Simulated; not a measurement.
KBr (Fm-3m) from a database of computed structures (r2SCAN geometry), in the program:

```
K Br
1.0
     0.00000    3.30249    3.30249
     3.30249    0.00000    3.30249
     3.30249    3.30249    0.00000
K Br
1 1
Direct
  0.00000 0.00000 0.00000
  0.50000 0.50000 0.50000
```

G0W0@PBE with 533 empty bands, a screening cutoff of 220 eV and a 4×4×4 mesh (PAW, contour deformation) gives 7.057 eV over the mesh points, from a PBE gap of 4.429 eV; it sums over 541 bands with 531 plane waves in the screening and a wave cutoff of 420 eV. G0W0 values are finite-basis, finite-mesh values. No spin polarisation and no zero-point or thermal motion.

Question: Another run gave a Kohn-Sham gap of 4.429 eV and a G0W0 gap of 7.088 eV, summing over 988 bands with 869 plane waves in the screening and a wave cutoff of 420 eV. What was changed?

Answer: Empty bands 980, screening cutoff 300 eV. The counts of bands and plane waves show it.

Question: Estimate the gap with starting point HSE06.

Answer: 7.623 eV (+0.566 eV), from a Kohn-Sham gap of 5.596 eV.

Question: Estimate the gap with starting point r2SCAN.

Answer: 7.377 eV (+0.320 eV), from a Kohn-Sham gap of 5.070 eV.

Question: Estimate the gap with frequency model Godby-Needs pole.

Answer: 7.040 eV (-0.017 eV), from a Kohn-Sham gap of 4.429 eV.

The runs are scalar-relativistic, without spin-orbit coupling.

Timing: 5 timed runs behind this (inputs of 2 atoms) took 18 to 67 s of wall time each (median 23 s), on one NVIDIA H100 GPU, with 4 threads of AMD EPYC 7R13 (Zen 3). The hosts were shared, so the times are rough. The program was a development build.
